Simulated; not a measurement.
# SrCd$_{2}$As$_{2}$: strain energy, fitted

SrCd$_{2}$As$_{2}$, P-3m1, a = 4.516 Å, c = 7.487 Å. The structure is a Materials Project entry; whether it is the stable form wasn't checked. The program: PBE, PAW, 420 eV, Γ-centred 9×9×6 mesh on 5 atoms, Gaussian smearing 0.01 eV; no spin polarisation. Series: biaxial strain in the a-b plane, c and atoms relaxed; x is the strain in per cent. y is the free energy over the unstrained cell, V0 = 26.441 Å³/atom.

| x (%) | y (meV/atom) |
| --- | --- |
| -4.5 | ? |
| -3.0 | 17.05 |
| -1.5 | 4.10 |
| 0.0 | 0.00 |
| 1.5 | 3.74 |
| 3.0 | 14.29 |
| 4.5 | 30.52 |

Task: Fit y = c2 x² + c3 x³ to the other rows, turn c2 into a modulus, and predict the missing energy.

Result: Least squares on the rows shown. y = 1.7402 x² − 0.051681 x³. In eV per unit strain² c2 is 17.40; M is the biaxial modulus (E = M V0 ε²): 17.40 × 160.2 / (26.441) = 105 GPa. At x = -4.5 the fit asked for gives 39.95 meV/atom. The run gave 39.85 meV/atom, so the fit is 0.10 meV/atom too high, a small miss on the scale of the series.

Where the gap has closed, the smearing of 0.02 eV or less is narrow for a metal on this mesh.

Timing: 12 of the runs behind this (inputs of 5 atoms) took 11 to 47 s of wall time each (median 27 s), on one thread (processor not recorded). Among them: PBE single point, 11 s; PBE cell relaxation (6 runs), 35 to 47 s each. This isn't a like-for-like benchmark. The program was a development build.
